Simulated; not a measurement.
## Calculated with an electronic-structure code: MnPtF$_{6}$, relaxation

input.yaml:

```yaml
crystal:
  lattice:
    - [2.5814422, 1.49039997, 4.81125039]
    - [-2.5814422, 1.49039997, 4.81125039]
    - [0.0, -2.98078979, 4.81125039]
  atoms:
    - { symbol: F, position: [0.239, 0.649, 0.872] }
    - { symbol: F, position: [0.872, 0.239, 0.649] }
    - { symbol: F, position: [0.649, 0.872, 0.239] }
    - { symbol: F, position: [0.761, 0.351, 0.128] }
    - { symbol: F, position: [0.128, 0.761, 0.351] }
    - { symbol: F, position: [0.351, 0.128, 0.761] }
    - { symbol: Pt, position: [0.0, 0.0, 0.0] }
    - { symbol: Mn, position: [0.5, 0.5, 0.5] }
kpoints:
  mp_grid: { grid: [4, 4, 4], shift: [0, 0, 0] }
magnetization:
  spin_polarized: true
scf:
  occupations: { method: cold, width: 0.2805 }
  lower_state_search: "off"
hamiltonian:
  pseudopotentials: { kind: paw }
  xc: r2scan
basis:
  ecutwfc: 500
  fft_grid_basis: typed
relax:
  max_steps: 80
  f_tol: 0.03
output:
  forces: true
  stress: true
  eigenvalues: true
  bader: true
  populations: true
  elf: true
  write_potential: true
  volumetric_format: npy
  dos:
    e_range: [-12, 8]
    de: 0.05
    projected: { site_lists: { F: [F], Mn: [Mn], Pt: [Pt] } }
checkpoint:
  read: saved_state
```

Run with:

```bash
dft run input.yaml --threads 2 --pin off --max-ram 4096MiB --backend cpu --events-out ev --progress --plain --runs-dir out
```

Origin of the cell: a database entry, scaled a little.

The saved state is a converged single point of the same cell, with its larger moments on Mn8 up.

Steps:

| step | ΔF (meV/atom) | max force component (eV/Å) | SCF iterations | step was |
| --- | --- | --- | --- | --- |
| 1 | 0.0 | 0.652 | 12 | accepted |
| 2 | -10.2 | 0.228 | 8 | accepted |
| 3 | -11.8 | 0.014 | 8 | accepted |
| 4 | -11.8 | 0.014 | 4 | accepted |

Step 1, with forces in eV/Å:

```xyz
8
Lattice="2.581 1.490 4.811 -2.581 1.490 4.811 0.000 -2.981 4.811" Properties=species:S:1:pos:R:3:forces:R:3 pbc="T T T" step=1
F    -1.058   -1.276    8.468    0.652    0.052   -0.446
F     1.634   -0.279    8.468   -0.371    0.538   -0.446
F    -0.576    1.554    8.468   -0.281   -0.590   -0.446
F     1.058    1.276    5.966   -0.652   -0.052    0.446
F    -1.634    0.279    5.966    0.371   -0.538    0.446
F     0.576   -1.554    5.966    0.281    0.590    0.446
Pt    0.000    0.000    0.000    0.000    0.000    0.000
Mn    0.000    0.000    7.217    0.000    0.000    0.000
```

Step 2, with forces in eV/Å:

```xyz
8
Lattice="2.581 1.490 4.811 -2.581 1.490 4.811 0.000 -2.981 4.811" Properties=species:S:1:pos:R:3:forces:R:3 pbc="T T T" step=2
F    -1.031   -1.297    8.460    0.228    0.010   -0.155
F     1.639   -0.245    8.460   -0.123    0.192   -0.155
F    -0.608    1.542    8.460   -0.105   -0.203   -0.155
F     1.031    1.297    5.974   -0.228   -0.010    0.155
F    -1.639    0.245    5.974    0.123   -0.192    0.155
F     0.608   -1.542    5.974    0.105    0.203    0.155
Pt    0.000    0.000    0.000    0.000    0.000    0.000
Mn    0.000    0.000    7.217    0.000    0.000    0.000
```

Step 4, with forces in eV/Å:

```xyz
8
Lattice="2.581 1.490 4.811 -2.581 1.490 4.811 0.000 -2.981 4.811" Properties=species:S:1:pos:R:3:forces:R:3 pbc="T T T" step=4
F    -1.016   -1.311    8.455    0.014    0.004   -0.012
F     1.643   -0.224    8.455   -0.010    0.010   -0.012
F    -0.627    1.535    8.455   -0.004   -0.014   -0.012
F     1.016    1.311    5.979   -0.014   -0.004    0.012
F    -1.643    0.224    5.979    0.010   -0.010    0.012
F     0.627   -1.535    5.979    0.004    0.014    0.012
Pt    0.000    0.000    0.000    0.000    0.000    0.000
Mn    0.000    0.000    7.217    0.000    0.000    0.000
```

- Free energy lowered by: 11.8 meV/atom
- Final pressure: -1.37 GPa
- Relaxation steps listed: 4
- Site moments at the end (small spheres, which read low): Mn8 +4.1 μB
- Total moment: 5.00 μB

Caveats: no spin-orbit coupling, though heavy elements are present; the SCF threshold is looser than advised for a stress; the relaxation held the start's symmetry, so the end may be a saddle point; wide smearing.

It ran for 89 s of wall time on 2 CPU thread(s) of a shared host, from a saved density.
